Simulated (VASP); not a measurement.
# SnS2 (Berndtite-2T) (P-3m1) in VASP: further runs

Runs on SnS2 (Berndtite-2T). Level: HSE06. Tasks: single point.

Program: VASP 6.6.1. These are calculated values, not measurements. Logs are shortened: lines on timing, memory, paths and dates and some standing lists are left out, and cuts for length are marked.

### 1 Starting point

The structure is trigonal, space group P-3m1 (No. 164). Conventional cell: a = 3.639 Å, b = 3.639 Å, c = 5.868 Å, α = 90.00°, β = 90.00°, γ = 120.00°. Sn (site symmetry -3m) is surrounded by 6 S at 2.56 Å. S (site symmetry 3m) is surrounded by 3 Sn at 2.56 Å.

### 2 Single point, HSE06

File POSCAR:

```
SnS2
1.0
    3.6390000000      0.0000000000      0.0000000000
   -1.8195000000      3.1514664444      0.0000000000
    0.0000000000      0.0000000000      5.8680000000
Sn S
1 2
Direct
    0.0000000000      0.0000000000      0.0000000000
    0.6666666667      0.3333333333      0.7500000000
    0.3333333333      0.6666666667      0.2500000000
```

File INCAR.step1:

```
SYSTEM = SnS2
PREC = Accurate
ENCUT = 400
EDIFF = 1E-5
ISMEAR = 0
SIGMA = 0.01
LREAL = .FALSE.
LASPH = .TRUE.
NELM = 100
ALGO = Normal
ISIF = 2
LWAVE = .TRUE.
LCHARG = .FALSE.
NKRED = 1
NBANDS = 21
GGA = PE
```

File INCAR.step2:

```
SYSTEM = SnS2
PREC = Accurate
ENCUT = 400
EDIFF = 1E-6
ISMEAR = 0
SIGMA = 0.01
LREAL = .FALSE.
LASPH = .TRUE.
NELM = 100
ALGO = Normal
ISIF = 2
LWAVE = .FALSE.
LCHARG = .FALSE.
GGA = PE
LHFCALC = .TRUE.
HFSCREEN = 0.2
PRECFOCK = Fast
NKRED = 1
NBANDS = 21
ISTART = 1
```

File KPOINTS:

```
regular mesh
0
G
  5 5 3
  0 0 0
```

Potentials or basis: VASP PAW PBE potentials, release 64 (Sn_d, S).

Launch:

```
$ cat potpaw_PBE.64/Sn_d/POTCAR potpaw_PBE.64/S/POTCAR > POTCAR
$ cp INCAR.step1 INCAR
$ mpirun -np 1 vasp_std > vasp.out
$ cp INCAR.step2 INCAR
$ mpirun -np 1 vasp_std > vasp.out
```

OUTCAR:

```text
SYSTEM = SnS2
   PREC = Accurate
   ENCUT = 400
   EDIFF = 1E-6
   ISMEAR = 0
   LREAL = .FALSE.
   LASPH = .TRUE.
   NELM = 100
   ISIF = 2
   GGA = PE
   LHFCALC = .TRUE.
   HFSCREEN = 0.2
   PRECFOCK = Fast
   NKRED = 1
   ISTART = 1

 Found     12 irreducible k-points:

 Following reciprocal coordinates:
            Coordinates               Weight
  0.000000  0.000000  0.000000      1.000000
  0.200000  0.000000  0.000000      6.000000
  0.400000  0.000000  0.000000      6.000000
  0.200000  0.200000  0.000000      6.000000
  0.400000  0.200000  0.000000      6.000000
  0.000000  0.000000  0.333333      2.000000
   k-points           NKPTS =     12   k-points in BZ     NKDIM =     75   number of bands    NBANDS=     21
   number of dos      NEDOS =    301   number of ions     NIONS =      3
   total plane-waves  NPLWV =  23040
   dimension x,y,z NGX =    24 NGY =   24 NGZ =   40
   dimension x,y,z NGXF=    48 NGYF=   48 NGZF=   80
   ions per type =               1   2
   NGX,Y,Z   is equivalent  to a cutoff of  10.96, 10.96, 11.33 a.u.
   NGXF,Y,Z  is equivalent  to a cutoff of  21.93, 21.93, 22.66 a.u.
 SYSTEM =  SnS2
   PREC   = accura    normal or accurate (medium, high low for compatibility)
   ISTART =      1    job   : 0-new  1-cont  2-samecut
   ICHARG =      0    charge: 1-file 2-atom 10-const
   ISPIN  =      1    spin polarized calculation?
   LNONCOLLINEAR =      F non collinear calculations
   LSORBIT =      F    spin-orbit coupling
   LASPH  =      T    aspherical Exc in radial PAW
   ENCUT  =  400.0 eV  29.40 Ry    5.42 a.u.   5.93  5.93  9.57*2*pi/ulx,y,z
   NELM   =    100;   NELMIN=  2; NELMDL=  0     # of ELM steps
   EDIFF  = 0.1E-05   stopping-criterion for ELM
   LREAL  =      F    real-space projection
   EDIFFG = 0.1E-04   stopping-criterion for IOM
   NSW    =      0    number of steps for IOM
   IBRION =     -1    ionic relax: 0-MD 1-quasi-New 2-CG
   NFREE  =      0    steps in history (QN), initial steepest desc. (CG)
   ISIF   =      2    stress and relaxation
   ISYM   =      3    0-nonsym 1-usesym 2-fastsym
   POTIM  = 0.5000    time-step for ionic-motion
   TEBEG  =    0.0;   TEEND  =   0.0 temperature during run
   PSTRESS=    0.0 pullay stress
   NELECT =      26.0000    total number of electrons
   NUPDOWN=      -1.0000    fix difference up-down
   EMIN   =  10.00;   EMAX   =-10.00  energy-range for DOS
   EFERMI =   0.00;   METHOD = LEGACY
   ISMEAR =     0;   SIGMA  =   0.01  broadening in eV -4-tet -1-fermi 0-gaus
   EFERMI_NEDOS =   21; number of points for ismear=-14 and -15
   IALGO  =     38    algorithm
   IMIX   =      1    mixing-type and parameters
     AMIX     =   0.40;   BMIX     =  1.00
     AMIX_MAG =   1.60;   BMIX_MAG =  1.00
  volume/ion in A,a.u.               =      22.43       151.38
  Fermi-wavevector in a.u.,A,eV,Ry     =   1.192352  2.253218 19.343434  1.421702
  Thomas-Fermi vector in A             =   2.328392
   LORBIT       =      0    0 simple, 1 ext, 2 COOP (PROOUT), +10 PAW based schemes
   GGA     = PE    functional components
   LHFCALC =     T    Hartree Fock is set to
   PRECFOCK=fast      Normal, Fast or Accurate (Low or Medium for compatibility)
   ENCUT4O =  -1.0   cutoff for four orbital integrals eV
   NKREDX  =     1    reduce k-point grid by
   NKREDY  =     1    reduce k-point grid by
   NKREDZ  =     1    reduce k-point grid by
   AEXX    =    0.2500 exact exchange contribution
   HFSCREEN=    0.2000 screening length (either q_TF or 0.3 A-1)
   HFSCREENC=   0.2000 screening length for correlation (either q_TF or 0.3 A-1)
   ENCUTFOCK=  -1.0 apply spherical cutoff to Coloumb kernel
   IVDW    =     0    specifies the selected vdW correction
   LEPSILON=     F    determine dielectric tensor
   LRPA    =     F    only Hartree local field effects (RPA)
 non-spin polarized calculation
 Gauss-broadening in eV      SIGMA  =   0.01
  energy-cutoff  :      400.00
  volume of cell :       67.30
 maximum number of plane-waves:      1237
 NGX is ok and might be reduce to    24
  NGX = 14; NGY = 14; NGZ = 24

 number of electron      25.9999997 magnetization

 Free energy of the ion-electron system (eV)
  ---------------------------------------------------
  ext. energy  EPLUGINS =         0.00000000
  ---------------------------------------------------
  free energy    TOTEN  =       -16.21102422 eV

  energy without entropy =      -16.21102422  energy(sigma->0) =      -16.21102422

 E-fermi :   4.2006     XC(G=0):  -8.0037

 val. band max:        4.1375578046   @ k =   0.0000   0.0000   0.0000
 cond. band min:       6.5296087224   @ k =   0.0000   0.4000   0.3333
 fundamental gap:      2.3920509178
 Fermi energy:         4.2005726490

 k-point     1 :       0.0000    0.0000    0.0000
  band No.  band energies     occupation
      1     -18.7336      2.00000
      2     -18.7336      2.00000
      3     -18.6687      2.00000
      4     -18.6421      2.00000
      5     -18.6421      2.00000
      6     -11.0653      2.00000
[... 13 lines left out ...]
     20      14.9220      0.00000
     21      16.1665      0.00000

 k-point     2 :       0.2000    0.0000    0.0000
  band No.  band energies     occupation
      1     -18.7638      2.00000
      2     -18.7169      2.00000
      3     -18.6594      2.00000
      4     -18.6452      2.00000
      5     -18.6350      2.00000
      6     -10.5821      2.00000
[... 13 lines left out ...]
     20      15.3406      0.00000
     21      15.8111      0.00000

 k-point     3 :       0.4000    0.0000    0.0000
  band No.  band energies     occupation
      1     -18.8171      2.00000
      2     -18.7045      2.00000
      3     -18.6763      2.00000
      4     -18.6137      2.00000
      5     -18.6083      2.00000
      6      -9.3693      2.00000
[... 13 lines left out ...]
     20      16.2196      0.00000
     21      17.8210      0.00000

 k-point     4 :       0.2000    0.2000    0.0000
  band No.  band energies     occupation
      1     -18.7886      2.00000
      2     -18.7218      2.00000
      3     -18.6589      2.00000
      4     -18.6414      2.00000
      5     -18.6102      2.00000
      6      -9.7057      2.00000
[... 13 lines left out ...]
     20      16.1280      0.00000
     21      16.8953      0.00000

 k-point     5 :       0.4000    0.2000    0.0000
  band No.  band energies     occupation
      1     -18.7992      2.00000
      2     -18.7321      2.00000
      3     -18.6608      2.00000
      4     -18.6180      2.00000
      5     -18.6112      2.00000
      6      -8.7067      2.00000
[... 13 lines left out ...]
     20      15.7377      0.00000
     21      18.1939      0.00000

 k-point     6 :       0.0000    0.0000    0.3333
  band No.  band energies     occupation
      1     -18.7336      2.00000
      2     -18.7336      2.00000
      3     -18.6685      2.00000
      4     -18.6421      2.00000
      5     -18.6421      2.00000
      6     -10.9242      2.00000
[... 13 lines left out ...]
     20      14.4442      0.00000
     21      15.2736      0.00000

 [... further k-points ...]

------------------------ aborting loop because EDIFF is reached ----------------------------------------

  FORCE on cell =-STRESS in cart. coord.  units (eV):
  Direction    XX          YY          ZZ          XY          YZ          ZX
  --------------------------------------------------------------------------------------
  -------------------------------------------------------------------------------------
  Total        0.4680514      0.4680514      0.2044437     -0.0000000      0.0000000     -0.0000000
  in kB       11.1434394     11.1434394      4.8674264     -0.0000000      0.0000000     -0.0000000
  external PRESSURE =       9.0514351 kB  Pullay stress =       0.0000000 kB

 VOLUME and BASIS-vectors are now :
 -----------------------------------------------------------------------------
  energy-cutoff  :      400.00
  volume of cell :       67.30
      direct lattice vectors                 reciprocal lattice vectors
     3.639000000  0.000000000  0.000000000     0.274800769  0.158656298  0.000000000
    -1.819500000  3.151466444  0.000000000     0.000000000  0.317312596  0.000000000
     0.000000000  0.000000000  5.868000000     0.000000000  0.000000000  0.170415815

 POSITION                                       TOTAL-FORCE (eV/Angst)
 -----------------------------------------------------------------------------------
      0.00000      0.00000      0.00000         0.000000      0.000000      0.000000
      1.81950      1.05049      4.40100         0.000000     -0.000000      0.270340
     -0.00000      2.10098      1.46700         0.000000      0.000000     -0.270340
 -----------------------------------------------------------------------------------
    total drift:                                0.000000     -0.000000     -0.000000

  FREE ENERGIE OF THE ION-ELECTRON SYSTEM (eV)
  ---------------------------------------------------
  free  energy   TOTEN  =       -16.2110242161 eV

  energy  without entropy=      -16.2110242161  energy(sigma->0) =      -16.21102422
```

Run time: 6 min. Hardware: 1 thread of Intel Xeon 6975P-C (Granite Rapids), shared host; peak memory 0.24 GiB.

These settings aren't checked as converged: the numbers below hold their error.

What came out:

* Free energy: -16.2110 eV
* Pressure: 0.9 GPa
* Largest force: 0.270 eV/Å
* Band gap on the k mesh: 2.39 eV, indirect (least direct gap 2.90 eV)

Caveat: the PAW data sets were made with another functional, which shifts forces and pressure a little; spin-orbit coupling is left out, which moves the levels of the heavy elements; an odd mesh through Γ misses points on the zone boundary, where band edges often lie; this functional lacks dispersion, which binds the layers, so the pressure and a relaxed spacing across them are unreliable.

### 3 Single point, HSE06

POSCAR is that of step 2.

INCAR.step1 is that of step 2.

INCAR.step2 is that of step 2.

File KPOINTS:

```
regular mesh
0
G
  6 6 3
  0 0 0
```

Potentials or basis: VASP PAW PBE potentials, release 64 (Sn_d, S).

Launch:

```
$ cat potpaw_PBE.64/Sn_d/POTCAR potpaw_PBE.64/S/POTCAR > POTCAR
$ cp INCAR.step1 INCAR
$ mpirun -np 1 vasp_std > vasp.out
$ cp INCAR.step2 INCAR
$ mpirun -np 1 vasp_std > vasp.out
```

Wall time 10 min (1 thread of Intel Xeon 6975P-C (Granite Rapids), shared host); peak memory 0.26 GiB.

The run converged, but some of its settings lie outside the range that counts as converged, so its numbers aren't taken as properties of the crystal.

Results:

```yaml
Free_energy: -16.2229 eV
Pressure: 0.9 GPa
Largest_force: 0.264 eV/Å
Band_gap_on_the_k_mesh: 2.35 eV, indirect (least direct gap 2.86 eV)
```

Caveat: the PAW data sets were made with another functional, which shifts forces and pressure a little; spin-orbit coupling is left out, which moves the levels of the heavy elements; an odd mesh through Γ misses points on the zone boundary, where band edges often lie; this functional lacks dispersion, which binds the layers, so the pressure and a relaxed spacing across them are unreliable.
